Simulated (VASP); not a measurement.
ZrH2 under changes of volume

One of the cells (9.309 Å³/atom); the others are scaled copies at fixed shape and fractional positions:

```
Zr H
1.0
    -1.76461    1.76461    2.24225
     1.76461   -1.76461    2.24225
     1.76461    1.76461   -2.24225
Zr H
1 2
Direct
  0.00000 0.00000 0.00000
  0.25000 0.75000 0.50000
  0.75000 0.25000 0.50000
```

| Quantity | Value |
| --- | --- |
| Program | VASP 6.6.1 |
| Functional | PBE |
| Potentials or basis | VASP PAW PBE potentials, release 64 (Zr_sv, H) |
| Cutoff | 520 eV |
| k mesh | 11 × 11 × 11 |
| Occupations | fermi-dirac, width 0.05 eV |
| Spin | no spin polarisation |

| volume (Å³/atom) | energy over the lowest point (meV/atom) | pressure (GPa) |
| --- | --- | --- |
| 8.579 | ? | ? |
| 8.762 | 10.33 | 7.4 |
| 8.944 | 3.48 | 4.2 |
| 9.309 | 0.00 | -1.4 |
| 9.492 | 2.74 | -3.8 |
| 9.674 | 8.09 | -6.0 |

Q: What does the run at 8.579 Å³/atom give?

A: Energy over the lowest point 21.05 meV/atom; pressure 11.0 GPa.

Worked out: A Birch-Murnaghan fit of order 3 (a polynomial in V^(-2/3)) to the other rows has its minimum at 9.23 Å³/atom with B0 = V·E''(V) = 134 GPa and B' = 4.1 at fixed shape and positions, which overstates the stiffness. It gives 21.13 meV/atom at 8.579 Å³/atom, against the run's 21.05, and -dE/dV = 11.3 GPa, against 11.0.

Energies are extrapolated to zero smearing.

Timing: 6 timed runs behind this (PBE equation of state; inputs of 3 atoms) took 21 to 54 s of wall time each (median 40 s), on one MPI rank of Intel Xeon Platinum 8488C (Sapphire Rapids). Launch command: `mpirun -np 1 vasp_std > vasp.out`. The hosts were shared with other jobs, which can slow a run.
